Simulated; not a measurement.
# VClO (Pmmn): a series of runs

One crystal, VClO, is run at these levels: PBEsol; tasks: single point.

Program: an electronic-structure code. These are calculated values, not measurements. Logs are shortened: lines on timing, memory, paths and dates and some standing lists are left out, and cuts for length are marked.

## 1. The crystal as given

It takes space group Pmmn (No. 59, orthorhombic). The conventional cell has a = 3.300 Å, b = 3.780 Å, c = 7.910 Å, α = 90.00°, β = 90.00°, γ = 90.00°. Around V (site symmetry mm2) lie 4 O at 1.97 to 2.08 Å. Cl (site symmetry mm2) has 2 V at 2.36 Å as nearest neighbours. O (site symmetry mm2) is surrounded by 4 V at 1.97 to 2.08 Å.

## 2. Single point, PBEsol

File input.yaml:

```yaml
crystal:
  lattice:
    - [3.3, 0.0, 0.0]
    - [0.0, 3.78, 0.0]
    - [0.0, 0.0, 7.91]
  atoms:
    - { symbol: V, position: [0.5, 0.0, 0.8852] }
    - { symbol: V, position: [0.0, 0.5, 0.1148] }
    - { symbol: Cl, position: [0.0, 0.0, 0.6721] }
    - { symbol: Cl, position: [0.5, 0.5, 0.3279] }
    - { symbol: O, position: [0.0, 0.0, 0.0458] }
    - { symbol: O, position: [0.5, 0.5, 0.9542] }
hamiltonian:
  xc: pbesol
  pseudopotentials: { kind: paw }
kpoints:
  mp_grid: { grid: [8, 7, 4] }
scf:
  occupations: { method: fermi_dirac, width: 0.05 }
output:
  forces: true
  stress: true
  eigenvalues: true
```

Potentials or basis: built-in PAW.

Launch:

```console
$ dft run input.yaml --threads 2 --pin off --max-ram 5632MiB --backend cpu --events-out ev --progress --plain --runs-dir out
```

Log:

```text
Warning: RAYON_NUM_THREADS=2 ignored (pool sized by the plan → 2); use --threads N
Engine: dft, aarch64-unknown-linux-gnu
Pseudopotentials: kind: paw
Pseudopotential: V, paw, valence charge 13, recommended cutoff 420 eV (normal), V.paw
Pseudopotential: Cl, paw, valence charge 7, recommended cutoff 420 eV (normal), Cl.paw
Pseudopotential: O, paw, valence charge 6, recommended cutoff 420 eV (normal), O.paw
Functional definition: PBEsol
  exchange = pbesol_x
  correlation = pbesol_c
Crystal: 6 atoms, lattice volume = 98.669 Å³
Basis set: ecut = 420 eV, 1957 PW (Γ), exchange–correlation on 48×54×108 points (8 copies of the dense FFT grid, shifted against one another)
Bands: 32, of which v1, the nominal top of the filled ones, is band 26 counted from 1 (25 counted from 0)
Symmetry: 8 space group operations
Space group: Pmmn (ITA 59), of the structure as read, at distance tolerance 4.6e-5 Å
k-points: 60 of 224
Non-local potential: V, projectors of the file, l = 0: 3, l = 1: 2, l = 2: 3, l = 3: 1
Non-local potential: Cl, projectors of the file, l = 0: 2, l = 1: 2, l = 2: 2
Non-local potential: O, projectors of the file, l = 0: 2, l = 1: 2, l = 2: 1
PAW form: soft (Blöchl's): semilocal exchange-correlation on the pseudo side does not see the compensation charge
PAW frozen core: V, regenerated for the run's functional, and the local potential with it (the file was generated under x = pbe(κ = 0.804, μ = 0.2195149727645171), c = pbe(β = 0.06672455060314922))
PAW frozen core: Cl, regenerated for the run's functional, and the local potential with it (the file was generated under x = pbe(κ = 0.804, μ = 0.2195149727645171), c = pbe(β = 0.06672455060314922))
PAW frozen core: O, regenerated for the run's functional, and the local potential with it (the file was generated under x = pbe(κ = 0.804, μ = 0.2195149727645171), c = pbe(β = 0.06672455060314922))
PAW one-centre angular grid: V, 590 points (default); XC on 64 Gauss nodes
PAW one-centre angular grid: Cl, 110 points (default); XC on 64 Gauss nodes
PAW one-centre angular grid: O, 110 points (default); XC on 64 Gauss nodes
Initial density: superposition of atomic densities (neutral atoms: chi_scale 0, normalization atom), corrected by the library's trained network
Initial wavefunctions: pseudopotential atomic-orbital guess
Functional: x = pbesol(κ = 0.804, μ = 0.12345679012345678), c = pbesol(β = 0.046)
SCF iter   1: F=—  HF=-9018.519559 eV  |F-HF|=—  |Δ(HF+E_count)|=         —  Δρ=9.59e-3  dr2=7.03e-2  ethr=1.77e-3  ⟨swp⟩=6.4  Hψ=7745  notcnv=0
preconditioner: auto → LDOS  [metal: Δε(μ)=0.006 eV  Ē_g=8.359 eV  σ=0.050 eV  W_gap=0.03  n_scr=22 (ndim 8)  ℏωp=22.4 eV  f_vac=0.122  D(μ)=9.06/eV (n_scr^D=110)  β→1.0]
SCF iter   2: F=—  HF=-9018.508022 eV  |F-HF|=—  |Δ(HF+E_count)|=   1.15e-2  Δρ=6.61e-3  dr2=1.83e-2  ethr=1.35e-4  ⟨swp⟩=2.1  Hψ=4254  notcnv=0
SCF iter   3: F=—  HF=-9018.502191 eV  |F-HF|=—  |Δ(HF+E_count)|=   5.83e-3  Δρ=1.83e-3  dr2=1.60e-3  ethr=3.52e-5  ⟨swp⟩=2.0  Hψ=3836  notcnv=0
SCF iter   4: F=—  HF=-9018.501798 eV  |F-HF|=—  |Δ(HF+E_count)|=   3.93e-4  Δρ=3.66e-4  dr2=9.72e-5  ethr=3.08e-6  ⟨swp⟩=2.3  Hψ=2826  notcnv=0
SCF iter   5: F=—  HF=-9018.501838 eV  |F-HF|=—  |Δ(HF+E_count)|=   3.97e-5  Δρ=9.26e-5  dr2=5.80e-6  ethr=1.87e-7  ⟨swp⟩=2.5  Hψ=3465  notcnv=0
SCF iter   6: F=—  HF=-9018.501841 eV  |F-HF|=—  |Δ(HF+E_count)|=   3.33e-6  Δρ=4.14e-5  dr2=8.81e-7  ethr=1.11e-8  ⟨swp⟩=2.0  Hψ=2852  notcnv=0
SCF iter   7: F=-9018.501841 eV  HF=-9018.501841 eV  |F-HF|=7.37e-9  |Δ(HF+E_count)|=   3.91e-7  Δρ=9.39e-6  dr2=9.13e-8  ethr=1.92e-10  ⟨swp⟩=2.9  Hψ=7344  notcnv=0
SCF 1 converged in 7 iterations: F = -9018.501841 eV  dr2 = 9.13e-8
SCF converged after 7 iterations
Free energy (F): -9018.501841 eV
Harris-Foulkes:  -9018.501841 eV  (|F-HF|=7.37e-9)
Internal energy: -9018.419596 eV  (E = F + TS)
E sigma→0 (E₀):  -9018.460718 eV
Entropy (-TS):   -0.082246 eV (-13.708 meV/atom)
Fermi energy:    7.848949 eV
--- Per-component energies (eV) ---
  E_band       = -595.246216
  E_kinetic    = 1336.471617
  E_local      = -6481.405005  (includes V_loc(G=0)·N_el)
  E_nonlocal   = 66.420859
  E_hartree    = 2847.289765
  E_xc         = -612.650099
  E_vxc        = -754.269615  (∫ρ·V_xc dr)
  E_paw        = -3759.210834  (= ΣΔE_a)
  E_vpaw       = -457.070286  (= ΣTr[D̂ρ^β])
  E_aug_tail   = 0.005652  (compensation charges beyond the density's cutoff)
  E_ewald      = -2415.868349
  E_core_change = 0.526798  (= ΣΔE_core)
  E_smearing   = -0.082246  (= −TS)
  E_closure    = -0.000000  (closes the sum)
  Σ components = -9018.501841   (vs F -9018.501841, Δ=0.00e0)
--- Forces (eV/Å), atoms counted from 1 ---
  atom   1  V      0.00000000     0.00000000     0.27359208
  atom   2  V      0.00000000     0.00000000    -0.27359208
  atom   3  Cl     0.00000000     0.00000000     0.47132037
  atom   4  Cl     0.00000000     0.00000000    -0.47132037
  atom   5  O      0.00000000     0.00000000     0.66678513
  atom   6  O      0.00000000     0.00000000    -0.66678513
  max |Σ_I F_I| component: 1.11e-16 eV/Å
--- Stress (GPa, compression-positive) ---
       -9.565011       0.000000       0.000000
        0.000000      -6.432474       0.000000
        0.000000       0.000000      -3.528891
  P = ⅓ Tr σ = -6.5088 GPa (-65.088 kbar)
--- Band table (eV; the first three rows and the last of 60) ---
  k-point 0: bands = ["-57.3306", "-57.3056", "-31.4036", "-31.3361", "-31.3150", "-31.2760", "-31.2150", "-31.1145", "-12.7472", "-11.5524", "-8.6871", "-8.5284", "0.4829", "0.8132", "1.2493", "1.3149", "2.8984", "2.9400", "3.7588", "3.8687", "3.8725", "4.1778", "4.2170", "4.5854", "7.0278", "7.5060", "7.5215", "7.9640", "8.7525", "9.0927", "9.4701", "9.8054"]
  k-point 1: bands = ["-57.3306", "-57.3056", "-31.4036", "-31.3361", "-31.3150", "-31.2760", "-31.2150", "-31.1145", "-12.7468", "-11.5524", "-8.7274", "-8.4865", "0.4830", "0.6889", "1.2504", "1.4451", "2.9192", "3.0537", "3.7252", "3.9084", "3.9386", "4.0002", "4.1745", "4.5354", "7.0279", "7.5093", "7.5356", "7.9639", "8.7168", "9.1276", "9.4433", "9.7323"]
  k-point 2: bands = ["-57.3306", "-57.3056", "-31.4036", "-31.3361", "-31.3150", "-31.2760", "-31.2150", "-31.1145", "-12.7464", "-11.5524", "-8.7569", "-8.4554", "0.4828", "0.5997", "1.2512", "1.5357", "2.8996", "3.3909", "3.6074", "3.7019", "3.9378", "4.0154", "4.1707", "4.4731", "7.0280", "7.5138", "7.5478", "7.9638", "8.6862", "9.1573", "9.4255", "9.6998"]
  k-point 59: bands = ["-57.3120", "-57.3120", "-31.4578", "-31.4578", "-31.3219", "-31.3219", "-31.1455", "-31.1455", "-11.6873", "-11.6873", "-8.1258", "-8.1258", "-0.1320", "-0.1320", "1.8619", "1.8619", "2.0921", "2.0921", "2.6744", "2.6744", "3.1304", "3.1304", "3.8594", "3.8594", "7.6727", "7.6727", "8.0483", "8.0483", "8.4163", "8.4163", "9.7322", "9.7322"]
```

Wall time 4.7 s (2 threads of Arm Neoverse V2, shared host); peak memory 0.45 GiB.

Results:

* Free energy: -9018.5018 eV
* Pressure: -6.5 GPa
* Largest force: 0.667 eV/Å
* Band gap on the k mesh: none (metal or under the smearing width)

Forces in eV/Å, atoms in the order of the input:
```
V    0.000  0.000  0.274
V    0.000  0.000 -0.274
Cl   0.000  0.000  0.471
Cl   0.000  0.000 -0.471
O    0.000  0.000  0.667
O    0.000  0.000 -0.667
```

Caveat: the run has no spin polarisation; semilocal functionals often make such compounds metallic where correlation or magnetic order opens a gap, which also shifts bond lengths; the PAW data sets come from PBE, with cores solved anew for the run's functional, which leaves a small shift of forces and pressure. With open d or f shells a metallic result of PBEsol can be an artefact of self-interaction; +U or a hybrid may open a gap.

## 3. Single point, PBEsol, collinear spin, ferromagnetic start

input.yaml: that of step 2 with these lines changed.

```diff
@@ -6,4 +6,4 @@
   atoms:
-    - { symbol: V, position: [0.5, 0.0, 0.8852] }
-    - { symbol: V, position: [0.0, 0.5, 0.1148] }
+    - { symbol: V, position: [0.5, 0.0, 0.8852], spin: 2.0 }
+    - { symbol: V, position: [0.0, 0.5, 0.1148], spin: 2.0 }
     - { symbol: Cl, position: [0.0, 0.0, 0.6721] }
@@ -15,2 +15,4 @@
   pseudopotentials: { kind: paw }
+magnetization:
+  spin_polarized: true
 kpoints:
```

Potentials or basis: built-in PAW.

Launch:

```console
$ dft run input.yaml --threads 2 --pin off --max-ram 5632MiB --backend cpu --events-out ev --progress --plain --runs-dir out
```

Log:

```text
Warning: RAYON_NUM_THREADS=2 ignored (pool sized by the plan → 2); use --threads N
[... 8 set-up lines as earlier in the session ...]
Crystal: 6 atoms, lattice volume = 98.669 Å³
Basis set: ecut = 420 eV, 1957 PW (Γ), exchange–correlation on 48×54×108 points (8 copies of the dense FFT grid, shifted against one another)
Bands: 34, of which v1, the nominal top of the filled ones, is band 26 counted from 1 (25 counted from 0)
[... 2 set-up lines as earlier in the session ...]
Magnetic group: BNS 59.405 (UNI 503), of the structure as read, at distance tolerance 4.6e-5 Å
k-points: 60 of 224
[... 10 set-up lines as earlier in the session ...]
Initial density: superposition of atomic densities (chi_scale 0.1, normalization cell, long waves kept (reshape's long-wave potential 0.52 eV rms))
Starting moments: Σ|m| = 4 μB on 2 of 6 sites
[... 23 lines left out ...]
Magnetization: 4.0000 μB (28.0000 up, 24.0000 down)
Absolute magnetization: 4.1915 μB (∫|ρ↑−ρ↓|, with the PAW one-centre terms)
Spin contamination: 0.0330 ħ² per cell (⟨S²⟩ above its minimum at these occupations)
Per-site moments (μB) at R_I (Å): [(1.5011449313236265, 0.811481625499087), (1.501144931323626, 0.811481625499087), (-0.007222204730924431, 0.9729945698953251), (-0.007222204730924475, 0.9729945698953252), (-0.020701347923474903, 0.811481625499087), (-0.020701347923475125, 0.811481625499087)]
Free energy (F): -9019.566569 eV
Harris-Foulkes:  -9019.566569 eV  (|F-HF|=6.58e-9)
Internal energy: -9019.519077 eV  (E = F + TS)
E sigma→0 (E₀):  -9019.542823 eV
Entropy (-TS):   -0.047492 eV (-7.915 meV/atom)
Fermi energy:    7.501281 eV
--- Per-component energies (eV) ---
  E_band       = -590.244872
  E_kinetic    = 1338.369981
  E_local      = -6491.016508  (includes V_loc(G=0)·N_el)
  E_nonlocal   = 69.382062
  E_hartree    = 2854.521586
  E_xc         = -613.354862
  E_vxc        = -755.142632  (∫ρ·V_xc dr)
  E_paw        = -3762.085451  (= ΣΔE_a)
  E_vpaw       = -460.892866  (= ΣTr[D̂ρ^β])
  E_aug_tail   = 0.005665  (compensation charges beyond the density's cutoff)
  E_ewald      = -2415.868349
  E_core_change = 0.526798  (= ΣΔE_core)
  E_smearing   = -0.047492  (= −TS)
  E_closure    = 0.000000  (closes the sum)
  Σ components = -9019.566569   (vs F -9019.566569, Δ=0.00e0)
--- Forces (eV/Å), atoms counted from 1 ---
  atom   1  V      0.00000000     0.00000000     0.29032736
  atom   2  V      0.00000000     0.00000000    -0.29032736
  atom   3  Cl     0.00000000     0.00000000     0.27779031
  atom   4  Cl     0.00000000     0.00000000    -0.27779031
  atom   5  O      0.00000000     0.00000000     0.09315022
  atom   6  O      0.00000000     0.00000000    -0.09315022
  max |Σ_I F_I| component: 5.55e-17 eV/Å
--- Stress (GPa, compression-positive) ---
       -2.182448       0.000000       0.000000
        0.000000      -3.642068       0.000000
        0.000000       0.000000      -2.538005
  P = ⅓ Tr σ = -2.7875 GPa (-27.875 kbar)
--- Band table (eV; the first three rows and the last of 120) ---
  k-point 0 ↑: bands = ["-57.9383", "-57.9139", "-32.0242", "-31.9378", "-31.9362", "-31.8408", "-31.8255", "-31.7663", "-12.7135", "-11.4916", "-8.6567", "-8.5000", "0.3899", "0.7069", "1.2266", "1.2593", "2.9014", "2.9078", "3.7010", "3.8432", "3.8510", "4.1761", "4.2162", "4.6220", "6.3327", "6.6856", "6.8858", "7.2236", "8.1568", "8.5104", "9.1100", "9.6054", "9.6395", "9.8296"]
  k-point 1 ↑: bands = ["-57.9383", "-57.9139", "-32.0242", "-31.9377", "-31.9362", "-31.8408", "-31.8255", "-31.7663", "-12.7130", "-11.4916", "-8.6987", "-8.4564", "0.3900", "0.5913", "1.2278", "1.3829", "2.8800", "3.0585", "3.6580", "3.9056", "3.9162", "3.9992", "4.1598", "4.5729", "6.3328", "6.6867", "6.9032", "7.2236", "8.1171", "8.5495", "9.0774", "9.5328", "9.7217", "9.8840"]
  k-point 2 ↑: bands = ["-57.9383", "-57.9139", "-32.0242", "-31.9378", "-31.9362", "-31.8408", "-31.8255", "-31.7663", "-12.7126", "-11.4916", "-8.7292", "-8.4243", "0.3898", "0.5057", "1.2287", "1.4726", "2.8600", "3.3813", "3.6159", "3.6293", "3.9596", "3.9900", "4.1373", "4.5134", "6.3328", "6.6876", "6.9196", "7.2234", "8.0834", "8.5824", "9.0543", "9.4993", "9.7647", "9.9234"]
  k-point 59 ↓: bands = ["-56.0292", "-56.0292", "-30.3261", "-30.3261", "-29.9517", "-29.9517", "-29.9056", "-29.9056", "-11.6017", "-11.6017", "-8.0725", "-8.0725", "0.0974", "0.0974", "2.0080", "2.0080", "2.2568", "2.2568", "2.8292", "2.8292", "3.2962", "3.2962", "3.9190", "3.9190", "8.6011", "8.6011", "9.3891", "9.3891", "9.8429", "9.8429", "10.4847", "10.4847", "11.1565", "11.1565"]
```

It took 16 s on 2 threads of Arm Neoverse V2, shared host; peak memory 0.58 GiB.

What came out:

| Property | Result |
| --- | --- |
| Free energy | -9019.5666 eV |
| Pressure | -2.8 GPa |
| Largest force | 0.290 eV/Å |
| Band gap on the k mesh | none (metal or under the smearing width) |
| Net moment | 4.00 μB per cell |
| Absolute moment | 4.19 μB per cell |
| Site moments | V +1.50; Cl -0.01; O -0.02 μB |

Forces on the atoms (eV/Å):
```
V    0.000  0.000  0.290
V    0.000  0.000 -0.290
Cl   0.000  0.000  0.278
Cl   0.000  0.000 -0.278
O    0.000  0.000  0.093
O    0.000  0.000 -0.093
```

Levels at points of the mesh, in eV from the Fermi level:
Spin up:
| k point | band 24 | band 25 | band 26 | band 27 | band 28 | band 29 | band 30 | band 31 | band 32 | band 33 |
| --- | --- | --- | --- | --- | --- | --- | --- | --- | --- | --- |
| (0.00, 0.00, 0.00) | -2.88 | -1.17 | -0.82 | -0.62 | -0.28 | 0.66 | 1.01 | 1.61 | 2.10 | 2.14 |
| (0.00, 0.00, -0.50) | -2.99 | -1.17 | -0.81 | -0.58 | -0.28 | 0.58 | 1.08 | 1.55 | 2.00 | 2.26 |
| (-0.50, 0.00, 0.00) | -3.12 | -0.30 | -0.30 | -0.20 | -0.20 | 0.34 | 0.34 | 1.69 | 1.69 | 2.11 |
| (-0.50, 0.00, -0.50) | -3.12 | -0.31 | -0.31 | -0.22 | -0.22 | 0.35 | 0.35 | 1.58 | 1.58 | 2.31 |
Spin down:
| k point | band 21 | band 22 | band 23 | band 24 | band 25 | band 26 | band 27 | band 28 |
| --- | --- | --- | --- | --- | --- | --- | --- | --- |
| (0.00, 0.00, 0.00) | -3.53 | -3.25 | -3.17 | -2.86 | 0.86 | 1.16 | 1.39 | 1.91 |
| (0.00, 0.00, -0.50) | -3.50 | -3.38 | -3.24 | -2.98 | 0.86 | 1.23 | 1.35 | 1.91 |
| (-0.50, 0.00, 0.00) | -3.98 | -3.98 | -2.99 | -2.99 | 1.49 | 1.49 | 1.88 | 1.88 |
| (-0.50, 0.00, -0.50) | -4.02 | -4.02 | -2.99 | -2.99 | 1.49 | 1.49 | 1.87 | 1.87 |

Caveat: semilocal functionals often make such compounds metallic where correlation or magnetic order opens a gap, which also shifts bond lengths; the PAW data sets come from PBE, with cores solved anew for the run's functional, which leaves a small shift of forces and pressure.

(Continued in part 2 of 2.)
